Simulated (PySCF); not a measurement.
Runs of PySCF 2.14.0 on SnS2 (Berndtite-2T). It takes space group P-3m1 (No. 164, trigonal). Conventional cell: a = 3.639 Å, b = 3.639 Å, c = 5.868 Å, α = 90.00°, β = 90.00°, γ = 120.00°. Sn (site symmetry -3m) is surrounded by 6 S at 2.56 Å. S (site symmetry 3m) has 3 Sn at 2.56 Å as nearest neighbours. 

```csv
task,level,potentials or basis,k mesh,smearing,density cutoff,exponents discarded below (exp_to_discard),potentials,conv_tol,coulomb method,mesh quality,gap on the mesh (eV)
density of states,PBEsol,DZVP-MOLOPT-SR/GTH-PBE (potentials made for PBE),8 × 8 × 5,fermi-dirac 0.05 eV,66 Ha,0.02 1/bohr^2,"S GTH-PBE-q6, Sn GTH-PBE-q4",1e-07 Ha,multigrid,not flagged,(b)
atomic charges,B3LYP,DZVP-MOLOPT-HYB/GTH-HYB (UZH) (potentials made for PBE0),2 × 2 × 1,fixed,40 Ha,0.05 1/bohr^2,"S GTH-HYB-q6, Sn GTH-HYB-q4",1e-07 Ha,Gaussian density fitting (GDF),coarse,3.04
atomic charges,r2SCAN,DZVP-MOLOPT-HYB/GTH-HYB (UZH) (potentials made for PBE0),2 × 2 × 1,fixed,40 Ha,0.05 1/bohr^2,"S GTH-HYB-q6, Sn GTH-HYB-q4",1e-07 Ha,Gaussian density fitting (GDF),coarse,1.78
MP2 correlation energy,HF,DZVP-MOLOPT-HYB/GTH-HYB (UZH) (potentials made for PBE0),2 × 2 × 1,fixed,55 Ha,0.02 1/bohr^2,"S GTH-HYB-q6, Sn GTH-HYB-q4",1e-08 Ha,Gaussian density fitting (GDF),coarse,8.93
atomic charges,HF,DZVP-MOLOPT-HYB/GTH-HYB (UZH) (potentials made for PBE0),2 × 2 × 1,fixed,40 Ha,0.05 1/bohr^2,"S GTH-HYB-q6, Sn GTH-HYB-q4",1e-07 Ha,Gaussian density fitting (GDF),coarse,8.93
atomic charges,r2SCANh,DZVP-MOLOPT-HYB/GTH-HYB (UZH) (potentials made for PBE0),2 × 2 × 1,fixed,40 Ha,0.05 1/bohr^2,"S GTH-HYB-q6, Sn GTH-HYB-q4",1e-07 Ha,Gaussian density fitting (GDF),coarse,2.44
atomic charges,LDA,DZVP-MOLOPT-HYB/GTH-HYB (UZH) (potentials made for PBE0),2 × 2 × 1,fixed,40 Ha,0.05 1/bohr^2,"S GTH-HYB-q6, Sn GTH-HYB-q4",1e-07 Ha,Gaussian density fitting (GDF),coarse,1.47
atomic charges,PBE0,DZVP-MOLOPT-HYB/GTH-HYB (UZH) (potentials made for PBE0),2 × 2 × 1,fixed,40 Ha,0.05 1/bohr^2,"S GTH-HYB-q6, Sn GTH-HYB-q4",1e-07 Ha,Gaussian density fitting (GDF),coarse,3.32
atomic charges,PBEsol,DZVP-MOLOPT-HYB/GTH-HYB (UZH) (potentials made for PBE0),2 × 2 × 1,fixed,40 Ha,0.05 1/bohr^2,"S GTH-HYB-q6, Sn GTH-HYB-q4",1e-07 Ha,Gaussian density fitting (GDF),coarse,(a)
atomic charges,r2SCAN0,DZVP-MOLOPT-HYB/GTH-HYB (UZH) (potentials made for PBE0),2 × 2 × 1,fixed,40 Ha,0.05 1/bohr^2,"S GTH-HYB-q6, Sn GTH-HYB-q4",1e-07 Ha,Gaussian density fitting (GDF),coarse,3.43
```

Alike in all rows: no spin polarisation; cell as given.

Question: Fill in the values left out.

Answer: (a) 1.50; (b) 1.27.

Caveats: some runs use coarse meshes; spin-orbit coupling is left out, which moves the levels of the heavy elements; an odd mesh through Γ misses points on the zone boundary, where band edges often lie; the basis of atomic orbitals isn't converged, which shifts pressures, moduli and gaps; the density mesh is thin for the hardest basis functions, which adds noise to energies, forces and pressure (some runs); on so small a mesh gaps with full-range exact exchange can be off by tenths of an eV to over 1 eV (some runs).

A k mesh can miss the band edges, and the runs leave out spin-orbit coupling on Sn.

Runs at the PBE level aren't shown here.

Cost: 10 timed runs behind this (inputs of 3 atoms) took 5.1 s to 8.2 min of wall time each (median 20 s), on 2 to 4 threads of Arm Neoverse V1 or Intel Xeon at 2.5 GHz (Skylake/Cascade Lake). The hosts were shared with other jobs, which can slow a run.
